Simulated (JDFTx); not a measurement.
TmP:

```
CELL_PARAMETERS angstrom
0.00000 2.78784 2.78784
2.78784 0.00000 2.78784
2.78784 2.78784 0.00000
ATOMIC_POSITIONS crystal
Tm 0.00000 0.00000 0.00000
P 0.50000 0.50000 0.50000
```

The cell comes from a database or a generator and needn't be the stable form of this composition.

* Program: JDFTx 1.7.0 (patched build)
* Task: single point
* Functional: PBE
* Potentials or basis: PseudoDojo-SR-PBE-0.4 3+ lanthanide files (Tm) + PseudoDojo-SR-PBE-0.5-standard (P)
* Cutoff: 680 eV
* Density cutoff: 5442 eV
* k mesh: 8 × 8 × 8
* Occupations: fermi-dirac, width 0.05 eV
* Spin: no spin polarisation

On this cell: largest force zero by symmetry; band gap on the k mesh none (metal or under the smearing width).

The same run follows on a disturbed copy (atoms moved at random, drawn with an rms of 0.05 Å):

```
Tm P
1.0
     0.00000    2.78784    2.78784
     2.78784    0.00000    2.78784
     2.78784    2.78784    0.00000
Tm P
1 1
Direct
  0.98584 0.01193 0.00661
  0.50221 0.50439 0.51124
```

Problem. What does the disturbed cell give?

Solution. The energy (extrapolated to zero smearing) moves by +5.6 meV/atom; largest force 0.341 eV/Å; band gap on the k mesh none (metal or under the smearing width).

Forces on the atoms (eV/Å):
```
Tm  -0.043  0.312  0.130
P    0.043 -0.312 -0.130
```

Caveats: the 4f electrons are frozen in the core as for a trivalent ion, so they carry no moment and show no levels; the empty levels aren't tightly converged (some runs).

Time and hardware: of two timed runs behind this (PBE single point; inputs of 2 atoms), the shorter took 40 s of wall time and the longer 5.9 min, on one thread of Arm Neoverse V1. Launch command: `jdftx -c 1 -i TmP.in -o TmP.out`. The hosts were shared, so the times are rough.
